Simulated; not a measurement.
# SnS (Pnma): band structure in Python

Does SnS (Pnma) have a gap, and where are its band edges? Wanted for SnS (Pnma): a band structure.

All numbers are computed with an electronic-structure code, driven from Python. Level of theory: DFT PBE, plane waves, PAW.

**Measured values to compare with.**

From “Linear dichroism of the optical properties of SnS and SnSe van der Waals crystals”, 2024, arxiv:2409.17412, for a bulk crystal of SnS at 300 K: band gap 1.09 eV (indirect).

How close the calculation comes is told below.

## Step 1: The system

It takes space group Pnma (No. 62, orthorhombic). Conventional cell: a = 11.200 Å, b = 3.987 Å, c = 4.334 Å, α = 90.00°, β = 90.00°, γ = 90.00°. Around Sn (site symmetry m) lie 3 S at 2.63 to 2.67 Å. S (site symmetry m) is surrounded by 3 Sn at 2.63 to 2.67 Å.

The script reads sns.vasp:

```text
SnS
1.0
  11.20000000    0.00000000    0.00000000
   0.00000000    3.98700000    0.00000000
   0.00000000    0.00000000    4.33400000
Sn S
4 4
Direct
   0.11940000    0.25000000    0.11980000
   0.38060000    0.75000000    0.61980000
   0.61940000    0.25000000    0.38020000
   0.88060000    0.75000000    0.88020000
   0.85080000    0.25000000    0.47930000
   0.64920000    0.75000000    0.97930000
   0.35080000    0.25000000    0.02070000
   0.14920000    0.75000000    0.52070000
```

## Step 2: Script

Contents of bands_sns.py:

```python
from pathlib import Path
import warnings

import dft as az
from ase.io import read
import numpy as np

XC = "PBE"
KMESH = (2, 4, 4)
OCCUPATIONS = "Fixed"
N_EMPTY = 8


def main() -> None:
    warnings.simplefilter("ignore", az.DeckWarning)

    atoms = read("sns.vasp", format="vasp")
    xtal = az.Crystal.from_ase(atoms)

    path = [
        ("G", (0.0, 0.0, 0.0)),
        ("X", (0.5, 0.0, 0.0)),
        ("S", (0.5, 0.5, 0.0)),
        ("Y", (0.0, 0.5, 0.0)),
        ("G", (0.0, 0.0, 0.0)),
        ("Z", (0.0, 0.0, 0.5)),
        ("U", (0.5, 0.0, 0.5)),
        ("R", (0.5, 0.5, 0.5)),
    ]
    calculation = (
        xtal.calculation()
        .functional(XC)
        .kpoints(*KMESH)
        .occupations(OCCUPATIONS)
        .band_structure([point for _, point in path], intervals=6)
        .scf(extra_bands=N_EMPTY)
        .density()
        .electron_localization_function()
        .output_files(volumetric_format="npy")
    )
    def show(event):
        row = event["data"]
        if event["event"] == "scf_iter" and row.get("harris_foulkes_ev") is not None:
            print(f"  iteration {row['iter']:3d}  Harris-Foulkes {row['harris_foulkes_ev']:.5f} eV  residual {row['dr2_ev']:.2e}")


    outcome = calculation.session().plan().execute(on_event=show)
    summary = outcome.report

    energy = summary["free_energy_ev"]
    print("F of the SnS cell: {:.6f} eV = {:.6f} Ry = {:.6f} Ha".format(energy, energy / 13.605693, energy / 27.211386))
    print("Fermi level {:.4f} eV, {} k-points, {} symmetry operations".format(summary["fermi_energy_ev"], summary["n_kpoints"], summary["n_symmetry_ops"]))

    lines = ["| quantity | value |", "|---|---|"]
    lines.append(f"| free energy per atom | {summary['free_energy_ev'] / len(outcome.lattice.sites):.4f} eV |")
    lines.append(f"| Fermi level | {summary['fermi_energy_ev']:.3f} eV |")
    lines.append(f"| volume per atom | {summary['setup']['cell_volume_ang3'] / len(outcome.lattice.sites):.3f} A^3 |")
    lines.append(f"| valence electrons | {summary['n_electrons']:g} |")
    Path("summary.md").write_text("\n".join(lines) + "\n")

    folder = Path(outcome.write_results("elf"))
    elf = np.load(folder / "elf.npy")
    peak = np.unravel_index(elf.argmax(), elf.shape)
    print(f"largest ELF {elf.max():.3f} at grid fractions", np.round(np.array(peak) / elf.shape, 3))
    for level in (0.2, 0.5, 0.7, 0.8, 0.9):
        print(f"share of the cell with ELF over {level}: {np.mean(elf > level):.3f}")

    bands = outcome.band_structure()
    fermi = bands.fermi_energy_ev
    print(f"zero of the bands: {fermi:.3f} eV, the Fermi level found on the SCF mesh")
    levels = bands.channels[0].eigenvalues_ev - fermi
    filled = round(summary["n_electrons"]) // 2
    valence, conduction = levels[:, filled - 1], levels[:, filled]
    print("k (fractions)              top valence  bottom conduction (eV)")
    for k, lo, hi in zip(bands.kpoints_frac, valence, conduction):
        print(f"{k[0]:7.3f} {k[1]:7.3f} {k[2]:7.3f} {lo:12.3f} {hi:13.3f}")
    print(f"on this path: least direct gap {np.min(conduction - valence):.3f} eV, least gap {conduction.min() - valence.max():.3f} eV")


if __name__ == "__main__":
    main()
```

## Step 3: The input behind the calls

The engine receives this input:

```yaml
crystal:
  lattice:
    - [11.2, 0.0, 0.0]
    - [0.0, 3.987, 0.0]
    - [0.0, 0.0, 4.334]
  atoms:
    - { symbol: Sn, position: [0.1194, 0.25, 0.11979999999999999] }
    - { symbol: Sn, position: [0.3806, 0.75, 0.6198] }
    - { symbol: Sn, position: [0.6194, 0.25, 0.3802] }
    - { symbol: Sn, position: [0.8806, 0.75, 0.8802] }
    - { symbol: S, position: [0.8508, 0.25, 0.47929999999999995] }
    - { symbol: S, position: [0.6492, 0.75, 0.9793] }
    - { symbol: S, position: [0.3508, 0.25, 0.0207] }
    - { symbol: S, position: [0.1492, 0.75, 0.5207] }
kpoints:
  mp_grid:
    grid: [2, 4, 4]
  band_path:
    path:
      - [0.0, 0.0, 0.0]
      - [0.5, 0.0, 0.0]
      - [0.5, 0.5, 0.0]
      - [0.0, 0.5, 0.0]
      - [0.0, 0.0, 0.0]
      - [0.0, 0.0, 0.5]
      - [0.5, 0.0, 0.5]
      - [0.5, 0.5, 0.5]
    npoints: 6
hamiltonian:
  xc: pbe
scf:
  n_extra_bands: 8
  occupations:
    method: fixed
output:
  write_density: true
  volumetric_format: npy
  elf: true
```

## Step 4: Launch

On the command line:

```sh
$ python bands_sns.py
```

Log:

```text
  iteration   1  Harris-Foulkes -27708.69779 eV  residual 6.80e-03
  iteration   2  Harris-Foulkes -27708.69432 eV  residual 5.91e-04
  iteration   3  Harris-Foulkes -27708.69464 eV  residual 1.49e-04
  iteration   4  Harris-Foulkes -27708.69484 eV  residual 6.66e-06
  iteration   5  Harris-Foulkes -27708.69485 eV  residual 1.90e-07
  iteration   6  Harris-Foulkes -27708.69485 eV  residual 1.55e-08
F of the SnS cell: -27708.694846 eV = -2036.551526 Ry = -1018.275763 Ha
Fermi level 8.2322 eV, 18 k-points, 8 symmetry operations
largest ELF 0.902 at grid fractions [0.4   0.259 0.167]
share of the cell with ELF over 0.2: 0.608
share of the cell with ELF over 0.5: 0.218
share of the cell with ELF over 0.7: 0.133
share of the cell with ELF over 0.8: 0.077
share of the cell with ELF over 0.9: 0.000
zero of the bands: 8.232 eV, the Fermi level found on the SCF mesh
k (fractions)              top valence  bottom conduction (eV)
  0.000   0.000   0.000       -0.488         0.989
  0.083   0.000   0.000       -0.489         1.086
  0.167   0.000   0.000       -0.495         1.338
  0.250   0.000   0.000       -0.506         1.677
  0.333   0.000   0.000       -0.523         2.048
  0.417   0.000   0.000       -0.547         2.410
  0.500   0.000   0.000       -0.577         2.705
  0.500   0.083   0.000       -0.558         2.756
  0.500   0.167   0.000       -0.518         2.505
  0.500   0.250   0.000       -0.479         1.847
  0.500   0.333   0.000       -0.492         1.378
  0.500   0.417   0.000       -0.690         1.353
  0.500   0.500   0.000       -1.039         1.697
  0.417   0.500   0.000       -1.011         1.617
  0.333   0.500   0.000       -0.977         1.530
  0.250   0.500   0.000       -0.942         1.447
  0.167   0.500   0.000       -0.913         1.379
  0.083   0.500   0.000       -0.892         1.335
  0.000   0.500   0.000       -0.885         1.319
  0.000   0.417   0.000       -0.658         1.228
  0.000   0.333   0.000       -0.140         0.841
  0.000   0.250   0.000       -0.197         1.219
  0.000   0.167   0.000       -0.592         1.227
  0.000   0.083   0.000       -0.507         1.054
  0.000   0.000   0.000       -0.488         0.989
  0.000   0.000   0.083       -0.476         1.023
  0.000   0.000   0.167       -0.486         1.165
  0.000   0.000   0.250       -0.230         1.452
  0.000   0.000   0.333       -0.059         1.237
  0.000   0.000   0.417        0.041         1.321
  0.000   0.000   0.500       -0.038         1.556
  0.083   0.000   0.500       -0.035         1.546
  0.167   0.000   0.500       -0.025         1.525
  0.250   0.000   0.500       -0.015         1.509
  0.333   0.000   0.500       -0.006         1.505
  0.417   0.000   0.500       -0.001         1.510
  0.500   0.000   0.500        0.000         1.513
  0.500   0.083   0.500       -0.270         1.772
  0.500   0.167   0.500       -0.882         2.394
  0.500   0.250   0.500       -1.222         2.550
  0.500   0.333   0.500       -1.459         2.514
  0.500   0.417   0.500       -1.550         2.543
  0.500   0.500   0.500       -1.611         2.694
on this path: least direct gap 0.981 eV, least gap 0.799 eV
```

It took 17 s on 1 thread of Arm Neoverse V2, shared host; peak memory 0.61 GiB.

File summary.md afterwards:

```text
| quantity | value |
|---|---|
| free energy per atom | -3463.5869 eV |
| Fermi level | 8.232 eV |
| volume per atom | 24.192 A^3 |
| valence electrons | 80 |
```

## Step 5: What the engine kept of the run

The report of the run holds:

```csv
item,value
SCF cycles in all,6
k-points solved,18
plane waves,3783
bands,48
valence electrons,80
free energy (eV),-27708.69485
Fermi level (eV),8.232
"lowest empty less highest filled level on the mesh, by band count (eV)",0.989
```

## Step 6: Bands along the path

The run's results hold a band table, bands.tsv.

bands.tsv at the labelled points (eV, zero at the valence-band top; the bands nearest the gap):

```tsv
point	band 37	band 38	band 39	band 40	band 41	band 42	band 43	band 44
Γ	-1.90	-1.19	-0.79	-0.53	0.95	2.94	2.98	3.05
X	-2.12	-2.12	-0.62	-0.62	2.66	2.66	2.72	2.72
S	-1.08	-1.08	-1.08	-1.08	1.66	1.66	1.66	1.66
Y	-1.01	-1.01	-0.93	-0.93	1.28	1.28	1.68	1.68
Γ	-1.90	-1.19	-0.79	-0.53	0.95	2.94	2.98	3.05
Z	-0.97	-0.97	-0.08	-0.08	1.52	1.52	2.00	2.00
U	-0.77	-0.77	-0.04	-0.04	1.47	1.47	1.95	1.95
R	-1.65	-1.65	-1.65	-1.65	2.65	2.65	2.65	2.65
```

Highest filled and lowest empty level along the path:

```
distance (1/Å)  highest filled (eV)  lowest empty (eV)
          0.00                -0.53               0.95
          0.19                -0.56               2.01
          0.54                -0.56               2.46
          1.07                -1.08               1.66
          1.26                -0.95               1.34
          1.61                -0.18               0.80
          2.14                -0.53               0.95
          2.62                -0.10               1.20
          2.96                -0.07               1.48
          3.14                -0.04               1.47
          3.67                -1.50               2.47
```

## Step 7: Real-space pictures

Density in a lattice plane of the grid's cell (edges 11.20 and 4.33 Å, at 0.250 of the third edge), which holds Sn and S.

Values in e/Å³, 6 rows by 12 columns:
```
0.06 0.20 0.15 0.17 0.78 0.38 0.04 0.04 0.04 0.04 0.11 0.08
0.04 0.04 0.04 0.04 0.11 0.08 0.06 0.20 0.15 0.17 0.78 0.38
0.06 0.06 0.07 0.03 0.04 0.05 0.15 2.56 1.72 0.46 0.39 0.93
0.10 0.48 0.37 0.08 0.16 0.11 0.17 6.37 4.03 0.32 1.02 0.57
0.17 6.37 4.03 0.32 1.02 0.57 0.10 0.48 0.37 0.08 0.16 0.11
0.15 2.56 1.72 0.46 0.39 0.93 0.06 0.06 0.07 0.03 0.04 0.05
```
Columns run along the first of these edges and rows up along the second, over one cell in 12 and 6 even steps from the bottom left corner. Atoms in the plane (fractional): Sn at (0.12, 0.12), Sn at (0.62, 0.38), S at (0.85, 0.48), S at (0.35, 0.02).

ELF in the same plane.

Values, 6 rows by 12 columns:
```
0.15 0.49 0.28 0.46 0.81 0.71 0.05 0.05 0.04 0.05 0.31 0.13
0.05 0.05 0.04 0.05 0.31 0.13 0.15 0.49 0.28 0.46 0.81 0.71
0.13 0.08 0.09 0.02 0.04 0.05 0.54 0.23 0.27 0.74 0.09 0.84
0.13 0.31 0.24 0.14 0.54 0.27 0.40 0.07 0.13 0.56 0.81 0.87
0.40 0.07 0.13 0.56 0.81 0.87 0.13 0.31 0.24 0.14 0.54 0.27
0.54 0.23 0.27 0.74 0.09 0.84 0.13 0.08 0.09 0.02 0.04 0.05
```
Columns run along the first of these edges and rows up along the second, over one cell in 12 and 6 even steps from the bottom left corner. Atoms in the plane (fractional): Sn at (0.12, 0.12), Sn at (0.62, 0.38), S at (0.85, 0.48), S at (0.35, 0.02).

Both are smooth fields of the valence electrons: close to the nuclei they are not physical.

The highest ELF values outside the cores: 0.90 beside S, off the lines to its neighbours, 0.8 Å from S; 0.87 in the shell around S, 0.8 Å from S; 0.58 beside Sn, off the lines to its neighbours, 1.3 Å from Sn.

## Step 8: Outcome

```
                       quantity                                            value
                    free energy              -27708.6948 eV (-3463.5869 eV/atom)
                gap on the path                                0.80 eV, indirect
valence top / conduction bottom                between Γ and Z / between Y and Γ
  highest ELF outside the cores  0.90, beside S, off the lines to its neighbours
```

In words: The path gives a gap of 0.80 eV, indirect (valence top between Γ and Z, conduction bottom between Y and Γ); points off the path could narrow it. Against the measured gap of SnS, 1.09 eV (indirect; 300 K; “Linear dichroism of the optical properties of SnS and SnSe van der Waals crystals”, 2024, arxiv:2409.17412), the calculated 0.80 eV is off by -26.7 %. 2 values of this kind are on record (1.09 to 1.16 eV); this one was drawn at random. Semilocal functionals underestimate gaps, which is the main cause of such a shortfall; excitons and temperature, left out, lower measured gaps and so can't explain it. Caveats:
- The computed bands are complete only to about 2.6 eV above the Fermi level.
- An absolute Fermi energy rests on an arbitrary zero of the periodic potential and has no direct meaning.
- Grid values close to the nuclei reflect the PAW or pseudopotential construction, not the all-electron fields.
- Levels are Kohn-Sham eigenvalues on this mesh, without spin-orbit coupling.
